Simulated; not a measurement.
Runs of the program on BaCoSO. Symmetry: Cmcm, No. 63, orthorhombic system. The conventional cell has a = 4.035 Å, b = 12.914 Å, c = 6.180 Å, α = 90.00°, β = 90.00°, γ = 90.00°. Ba (site symmetry m2m) is surrounded by 4 O at 2.93 Å and 4 S at 3.24 to 3.25 Å and 2 Co at 3.36 Å. Co (site symmetry m2m) has 2 O at 1.97 Å as nearest neighbours. S (site symmetry m2m) has 2 Co at 2.37 Å as nearest neighbours. O (site symmetry 2/m) is surrounded by 2 Co at 1.97 Å. The cell is a database's computed one.

| spin | gap on the mesh (eV) | pressure (GPa) | moment (μB) | largest force (eV/Å) |
| --- | --- | --- | --- | --- |
| collinear, antiferromagnetic start | 0.22 | -3.7 | 0.00 | 0.42 |
| off | none | (a) | - | 1.27 |
| collinear, random start | 0.22 | -3.7 | 0.00 | 0.42 |
| collinear, ferrimagnetic start | 0.22 | -3.7 | 0.00 | 0.42 |

Alike in all rows: task single point; level PBE; potentials or basis built-in PAW; cell as given; k mesh 7 × 7 × 5; cutoff (eV) 420; smearing fermi-dirac 0.05 eV.

Q: Fill in the values left out.

A: (a) -7.4.

Caveats: odd divisions of the mesh miss points on the zone boundary, where band edges often lie, so the gap on the mesh can be too wide (some runs); spin-orbit coupling is left out, which moves the levels of the heavy elements (some runs); semilocal functionals often make such compounds metallic where correlation or magnetic order opens a gap, which also shifts bond lengths (some runs); forces of over 1 eV/Å show positions far from the minimum, so gaps and moduli don't describe the material at rest (some runs); the starting moments weren't kept (some runs).

A k mesh can miss the band edges, and the runs leave out spin-orbit coupling on Ba.

A gap of «none» marks a metal or a gap under the smearing width.

Cost: 4 timed runs behind this (PBE single point; inputs of 8 atoms) took 7.9 to 65 s of wall time each, on 4 threads of Arm Neoverse V2. Launch command: `dft run input.yaml --threads 4 --pin off --max-ram 11264MiB --backend cpu --events-out ev --progress --plain --runs-dir out`. The hosts were shared, so the times are rough. The program was a development build.
